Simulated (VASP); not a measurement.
Input and output of a VASP r²SCAN single-point calculation on CuCl (strained database structure)

INCAR

```
LCHARG = .FALSE.
ENCUT = 520
LASPH = .TRUE.
IBRION = -1
NSW = 0
SIGMA = 0.01
ISMEAR = 0
METAGGA = R2SCAN
LREAL = .FALSE.
LWAVE = .FALSE.
PREC = Accurate
NELM = 120
ISIF = 2
ALGO = Normal
EDIFF = 1E-7
NBANDS = 16
```

KPOINTS

```
KPOINTS created by Atomic Simulation Environment
0
Gamma
8 8 8
0 0 0
```

KPOINTS_OPT

```
special points
6
Reciprocal
0.0000000000 0.0000000000 0.0000000000 1
0.4999999990 0.4999681967 -0.0000318023 1
0.6249920489 0.6249522960 0.2499602471 1
0.7499761490 0.3749284471 0.3749522981 1
0.4999840994 0.4999522971 0.4999681977 1
0.7499840988 0.4999363964 0.2499522976 1
```

POSCAR

```
Cu Cl
 1.0000000000000000
     1.8533061339017758    1.0700067952989749    3.1817067249000002
    -1.8533061339017758    1.0700067952989749    3.1817067249000002
     0.0000000000000000   -2.1400135905979498    3.1817067249000002
 Cu  Cl
   1   1
Cartesian
  0.0000000000000000 -0.0000000000000001  9.5178500815393825
 -0.0000000000000000 -0.0000000000000000  2.2512830938657213
```

VASP ran with the recommended PBE PAW datasets (18 valence electrons in the cell).

Command

```
mpirun -np 1 vasp_std
```

OSZICAR

```
N       E                     dE             d eps       ncg     rms          rms(c)
DAV:   1     0.101348898763E+03    0.10135E+03   -0.86790E+03  2120   0.144E+03
DAV:   2    -0.128558546694E+02   -0.11420E+03   -0.10400E+03  2272   0.269E+02
DAV:   3    -0.216094279731E+02   -0.87536E+01   -0.86134E+01  2784   0.783E+01
DAV:   4    -0.218081695362E+02   -0.19874E+00   -0.19861E+00  2384   0.114E+01
DAV:   5    -0.218157451836E+02   -0.75756E-02   -0.75749E-02  3112   0.247E+00    0.646E+00
DAV:   6    -0.182964837304E+02    0.35193E+01   -0.51563E+00  2120   0.558E+01    0.450E+00
DAV:   7    -0.179657839974E+02    0.33070E+00   -0.93249E-01  2240   0.285E+01    0.240E+00
DAV:   8    -0.179786908606E+02   -0.12907E-01   -0.30427E-01  2504   0.136E+01    0.123E+00
DAV:   9    -0.179610743486E+02    0.17617E-01   -0.62589E-02  2720   0.720E+00    0.146E-01
DAV:  10    -0.179616860661E+02   -0.61172E-03   -0.34602E-03  2536   0.516E-01    0.117E-01
DAV:  11    -0.179614652326E+02    0.22083E-03   -0.65532E-04  2920   0.463E-01    0.727E-02
DAV:  12    -0.179613641963E+02    0.10104E-03   -0.51045E-04  3456   0.465E-01    0.719E-02
DAV:  13    -0.179613429259E+02    0.21270E-04   -0.12156E-04  2952   0.152E-01    0.418E-02
DAV:  14    -0.179613399910E+02    0.29349E-05   -0.14267E-05  3344   0.886E-02    0.109E-02
DAV:  15    -0.179613395412E+02    0.44979E-06   -0.32929E-06  3360   0.166E-02    0.510E-03
DAV:  16    -0.179613404197E+02   -0.87845E-06   -0.62187E-07  2792   0.873E-03    0.122E-03
DAV:  17    -0.179613404149E+02    0.48226E-08   -0.17393E-08  1312   0.163E-03
   1 F= -.17961340E+02 E0= -.17961340E+02  d E =-.282973E-19
       N       E                     dE             ncg
DAV:   1     0.242355053456E+04   -0.26689E+04      192
DAV:   2     0.171480854208E+04   -0.70874E+03      224
DAV:   3     0.166426980277E+04   -0.50539E+02      240
DAV:   4     0.166314265846E+04   -0.11271E+01      248
DAV:   5     0.166310525846E+04   -0.37400E-01      256
DAV:   6     0.166310334756E+04   -0.19109E-02      248
DAV:   7     0.166310330366E+04   -0.43896E-04      280
DAV:   8     0.166310330355E+04   -0.11337E-06      232
DAV:   9     0.166310330355E+04   -0.20814E-08      192
```

From OUTCAR

```
k-points           NKPTS =     65   k-points in BZ     NKDIM =     65   number of bands    NBANDS=     16

   NELECT =      18.0000    total number of electrons

   dimension x,y,z NGX =    30 NGY =   30 NGZ =   30
   dimension x,y,z NGXF=    60 NGYF=   60 NGZF=   60

  energy-cutoff  :      520.00
  volume of cell :       37.86
      direct lattice vectors                 reciprocal lattice vectors
     1.853306134  1.070006795  3.181706725     0.269788132  0.155762251  0.104765575
    -1.853306134  1.070006795  3.181706725    -0.269788132  0.155762251  0.104765575
     0.000000000 -2.140013591  3.181706725     0.000000000 -0.311524501  0.104765575

 k-points in reciprocal lattice and weights: KPOINTS created by Atomic Simulation Env
   0.00000000  0.00000000  0.00000000       0.002
   0.12500000 -0.00000000  0.00000000       0.012
   0.25000000 -0.00000000  0.00000000       0.012
   0.37500000 -0.00000000  0.00000000       0.012
   0.50000000 -0.00000000  0.00000000       0.006
   0.12500000  0.12500000  0.00000000       0.012
   0.25000000  0.12500000  0.00000000       0.023
   0.37500000  0.12500000  0.00000000       0.023
   ...

 E-fermi :   4.2300

 k-point     1 :       0.0000    0.0000    0.0000
  band No.  band energies     occupation
      1     -13.9117      2.00000
      2      -1.4344      2.00000
      3      -1.0777      2.00000
      4      -1.0777      2.00000
      5       2.5484      2.00000
      6       2.5484      2.00000
      7       4.1121      2.00000
      8       4.1121      2.00000
      9       4.1720      2.00000
     10       5.1480      0.00000
     11      10.9483      0.00000
     12      11.6551      0.00000
     13      11.6551      0.00000
     14      16.4395      0.00000
     15      16.4395      0.00000
     16      17.6007      0.00000

 k-point     2 :       0.1250   -0.0000    0.0000
  band No.  band energies     occupation
      1     -13.8404      2.00000
      2      -1.5124      2.00000
      3      -1.3077      2.00000
      4      -1.0883      2.00000
      5       2.5342      2.00000
      6       2.5450      2.00000
      7       3.7727      2.00000
      8       4.0593      2.00000
      9       4.0803      2.00000
     10       5.7893      0.00000
     11      11.0608      0.00000
     12      11.3759      0.00000
     13      11.8242      0.00000
     14      15.7367      0.00000
     15      15.9076      0.00000
     16      17.9102      0.00000

 k-point     3 :       0.2500   -0.0000    0.0000
  band No.  band energies     occupation
      1     -13.6610      2.00000
      2      -2.1230      2.00000
      3      -1.3501      2.00000
      4      -1.1175      2.00000
      5       2.5217      2.00000
      6       2.5644      2.00000
      7       3.2666      2.00000
      8       3.8557      2.00000
      9       3.9189      2.00000
     10       6.8281      0.00000
     11      10.7140      0.00000
     12      11.7546      0.00000
     13      11.9596      0.00000
     14      15.3289      0.00000
     15      15.8556      0.00000
     16      16.9487      0.00000

 k-point     4 :       0.3750   -0.0000    0.0000
  band No.  band energies     occupation
      1     -13.4702      2.00000
      2      -2.7194      2.00000
      3      -1.3309      2.00000
      4      -1.1518      2.00000
      5       2.5506      2.00000
      6       2.6327      2.00000
      7       2.8653      2.00000
      8       3.6001      2.00000
      9       3.7478      2.00000
     10       7.3685      0.00000
     11      11.1027      0.00000
     12      11.7503      0.00000
     13      11.8135      0.00000
     14      16.2258      0.00000
     15      16.5587      0.00000
     16      17.0930      0.00000

 k-point     5 :       0.5000   -0.0000    0.0000
  band No.  band energies     occupation
      1     -13.3875      2.00000
      2      -2.9536      2.00000
      3      -1.3224      2.00000
      4      -1.1675      2.00000
      5       2.5731      2.00000
      6       2.6815      2.00000
      7       2.7235      2.00000
      8       3.4759      2.00000
      9       3.6609      2.00000
     10       7.4472      0.00000
     11      11.4965      0.00000
     12      11.6118      0.00000
     13      11.7727      0.00000
     14      16.7118      0.00000
     15      17.2416      0.00000
     16      18.3870      0.00000

 k-point     6 :       0.1250    0.1250    0.0000
  band No.  band energies     occupation
      1     -13.8198      2.00000
      2      -1.6160      2.00000
      3      -1.2698      2.00000
      4      -1.0962      2.00000
      5       2.4876      2.00000
      6       2.5788      2.00000
      7       3.8311      2.00000
      8       3.9164      2.00000
      9       3.9630      2.00000
     10       6.0196      0.00000
     11      10.6594      0.00000
     12      11.6961      0.00000
     13      12.0613      0.00000
     14      14.7429      0.00000
     15      16.5840      0.00000
     16      18.8683      0.00000

 k-point     7 :       0.2500    0.1250    0.0000
  band No.  band energies     occupation
      1     -13.6788      2.00000
      2      -2.0083      2.00000
      3      -1.3581      2.00000
      4      -1.1421      2.00000
      5       2.4508      2.00000
      6       2.6028      2.00000
      7       3.4000      2.00000
      8       3.7154      2.00000
      9       3.8528      2.00000
     10       6.9446      0.00000
     11      10.3300      0.00000
     12      12.0105      0.00000
     13      12.1552      0.00000
     14      14.3553      0.00000
     15      16.4625      0.00000
     16      18.6230      0.00000

 k-point     8 :       0.3750    0.1250    0.0000
  band No.  band energies     occupation
      1     -13.4909      2.00000
      2      -2.5189      2.00000
      3      -1.3793      2.00000
      4      -1.2392      2.00000
      5       2.4841      2.00000
      6       2.6323      2.00000
      7       2.9344      2.00000
      8       3.4960      2.00000
      9       3.6971      2.00000
     10       7.7332      0.00000
     11      10.5385      0.00000
     12      11.5939      0.00000
     13      12.2826      0.00000
     14      15.3590      0.00000
     15      17.0799      0.00000
     16      17.9358      0.00000

 k-point     9 :       0.5000    0.1250    0.0000
  band No.  band energies     occupation
      1     -13.3675      2.00000
      2      -2.8230      2.00000
      3      -1.4185      2.00000
      4      -1.2834      2.00000
      5       2.5442      2.00000
      6       2.6182      2.00000
      7       2.7427      2.00000
      8       3.3907      2.00000
      9       3.5464      2.00000
     10       7.9748      0.00000
     11      10.5719      0.00000
     12      12.0025      0.00000
     13      12.1368      0.00000
     14      16.6247      0.00000
     15      17.4187      0.00000
     16      18.3525      0.00000

 k-point    10 :      -0.3750    0.1250   -0.0000
  band No.  band energies     occupation
      1     -13.3912      2.00000
      2      -2.7571      2.00000
      3      -1.4551      2.00000
      4      -1.2543      2.00000
      5       2.5303      2.00000
      6       2.6372      2.00000
      7       2.8046      2.00000
      8       3.3925      2.00000
      9       3.6137      2.00000
     10       7.9724      0.00000
     11      10.6581      0.00000
     12      11.6562      0.00000
     13      12.0616      0.00000
     14      16.0695      0.00000
     15      17.4268      0.00000
     16      18.6524      0.00000

 k-point    11 :      -0.2500    0.1250   -0.0000
  band No.  band energies     occupation
      1     -13.5457      2.00000
      2      -2.3451      2.00000
      3      -1.4380      2.00000
      4      -1.2088      2.00000
      5       2.4722      2.00000
      6       2.6393      2.00000
      7       3.1254      2.00000
      8       3.5190      2.00000
      9       3.8423      2.00000
     10       7.5591      0.00000
     11      10.5631      0.00000
     12      11.3932      0.00000
     13      12.0803      0.00000
     14      14.7228      0.00000
     15      17.1138      0.00000
     16      18.0817      0.00000

 k-point    12 :      -0.1250    0.1250    0.0000
  band No.  band energies     occupation
      1     -13.7305      2.00000
      2      -1.7900      2.00000
      3      -1.4147      2.00000
      4      -1.1447      2.00000
      5       2.4838      2.00000
      6       2.5862      2.00000
      7       3.5482      2.00000
      8       3.7798      2.00000
      9       4.0362      2.00000
     10       6.5464      0.00000
     11      10.6774      0.00000
     12      11.6551      0.00000
     13      11.8699      0.00000
     14      14.7411      0.00000
     15      16.0657      0.00000
     16      18.7721      0.00000

 ...

  Total        0.2832351      0.2832351      0.0235815      0.0000000      0.0000000      0.0000000
  in kB       11.9870577     11.9870577      0.9980127      0.0000000      0.0000000      0.0000000
  external PRESSURE =       8.3240427 kB  Pullay stress =       0.0000000 kB

 POSITION                                       TOTAL-FORCE (eV/Angst)
 -----------------------------------------------------------------------------------
      0.00000      0.00000      9.51785         0.000000      0.000000     -0.000305
      0.00000      0.00000      2.25128         0.000000     -0.000000      0.000305
 -----------------------------------------------------------------------------------
    total drift:                                0.000000      0.000000     -0.009525

  FREE ENERGIE OF THE ION-ELECTRON SYSTEM (eV)
  ---------------------------------------------------
  free  energy   TOTEN  =       -17.9613404149 eV

  energy  without entropy=      -17.9613404149  energy(sigma->0) =      -17.96134041
```

| Item | Value |
| --- | --- |
| gap between bands v and c | 0.98 eV |
| least direct gap | 0.98 eV |
| pressure | 0.8 GPa |

Band v is the last that the valence electrons fill when counted band by band, and c is the next.

The run took about 2.8 min on one core of a shared host (Intel Xeon Platinum 8488C) and held 0.2 GiB at most.
